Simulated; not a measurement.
**Straining SrC2**

The calculation used DFT PBE, scalar-relativistic, plane waves, PAW. (420 eV cutoff, 8×8×4 k-mesh, Gaussian smearing of 0.02 eV, no spin polarisation)

The relaxed crystal:

```
CELL_PARAMETERS angstrom
4.12318 0.00000 0.00000
0.00000 4.12318 0.00000
0.00000 0.00000 6.80571
ATOMIC_POSITIONS crystal
Sr 0.00000 0.00000 0.00000
Sr 0.50000 0.50000 0.50000
C 0.00000 0.00000 0.40735
C 0.50000 0.50000 0.09265
C 0.50000 0.50000 0.90735
C 0.00000 0.00000 0.59265
```

Deformation: uniaxial strain along a, with the lengths of b and c and the atoms relaxed and the angles held, all within the symmetry that the strain leaves. Energies are extrapolated to zero smearing. Gaps are Kohn–Sham gaps over the whole zone.

```csv
strain (%),ΔE (meV/atom),a (Å),b (Å),c (Å),gap (eV)
-6.0,17.0,3.876,4.209,6.825,1.55
-4.0,7.4,3.958,4.179,6.820,1.60
-2.0,1.8,4.041,4.150,6.814,1.65
+0.0,0.0,4.123,4.123,6.806,1.69
+2.0,1.7,4.206,4.100,6.795,1.74
+4.0,6.6,4.288,4.079,6.784,1.79
+6.0,14.5,4.371,4.061,6.773,1.85
```

**Question.** What stiffness (1/V) d²E/dε² at zero strain does a cubic fit over all points give?

**Answer.** A cubic fit gives (1/V) d²E/dε² = 73 GPa at zero strain (Young's modulus along this axis, angles held).

**Question.** How does the free axis b answer a small strain?

**Answer.** Between the innermost points its strain is -0.30 times the applied one.

**Question.** How fast does the gap move with strain on either side?

**Answer.** 24 meV per percent on the compressed side and 25 meV per percent on the stretched side.

Time and hardware: 14 of the runs behind this (inputs of 6 atoms) needed 5.6 to 88 s of wall time each (median 30 s), on one thread (processor not recorded). For example: PBE single point, 5.6 s; PBE cell relaxation (6 runs), 56 to 88 s each. Launch command of the longest: `dft run input.yaml --threads 1 --pin off --max-ram 1331MiB --backend cpu --events-out ev --progress --plain --runs-dir out`. Each time covers all that its run computed. The program was a development build.
